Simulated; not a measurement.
TiRh (Pm-3m); total moment held at 2.4 μB.

```
Ti Rh
1.0
     3.11520    0.00000    0.00000
     0.00000    3.11520    0.00000
     0.00000    0.00000    3.11520
Ti Rh
1 1
Direct
  0.50000 0.50000 0.50000
  0.00000 0.00000 0.00000
```

The source of the geometry is a structure from the Materials Project; atoms and cell stay fixed.

Settings: PBE, 12×12×12 k mesh, Fermi–Dirac smearing of 0.05 eV. LAPW is all-electron LAPW. Site moments are integrated in spheres about the atoms. Start moments (μB): Ti1 1.2, Rh2 1.2.

Iteration by iteration:

| iteration | Harris–Foulkes energy less the last (meV) | density residual (eV) | M (μB) | ∫|m| (μB) |
| --- | --- | --- | --- | --- |
| 1 | -825.463 | 1.5e+00 | 2.4000 | 2.4003 |
| 2 | -480.208 | 1.0e+00 | 2.4000 | 2.4003 |
| 3 | 17.415 | 2.6e-02 | 2.4000 | 2.4003 |
| 4 | 4.537 | 2.6e-02 | 2.4000 | 2.4003 |
| 5 | -52.508 | 1.6e-01 | 2.4000 | 2.4002 |
| 6 | 2.547 | 1.8e-04 | 2.4000 | 2.4003 |
| 7 | 0.279 | 1.0e-04 | 2.4000 | 2.4002 |
| 8 | -0.061 | 2.9e-04 | 2.4000 | 2.4002 |
| 9 | -0.005 | 2.3e-05 | 2.4000 | 2.4002 |
| 10 | 0.000 | 1.3e-07 | 2.4000 | 2.4002 |
| 11 | 0.000 | 3.5e-10 | 2.4000 | 2.4002 |

Site moments (μB): Ti1 1.20, Rh2 0.86. Cell moment 2.40 μB.

The runs typed with the search for lower states off end where their start leads. None of this fixes the real material's magnetic order: only patterns that fit the cell were computed, at zero temperature, with a functional that can overstate moments.

Time and hardware: the run behind this (2 atoms in its input) took 48 s on one thread of Arm Neoverse V2, with a peak memory of 0.63 GiB. The command was `dft run input.yaml --threads 1 --pin off --max-ram 3072MiB --backend cpu --events-out ev --progress --plain --runs-dir out`. The host was shared, and the program was a development build.
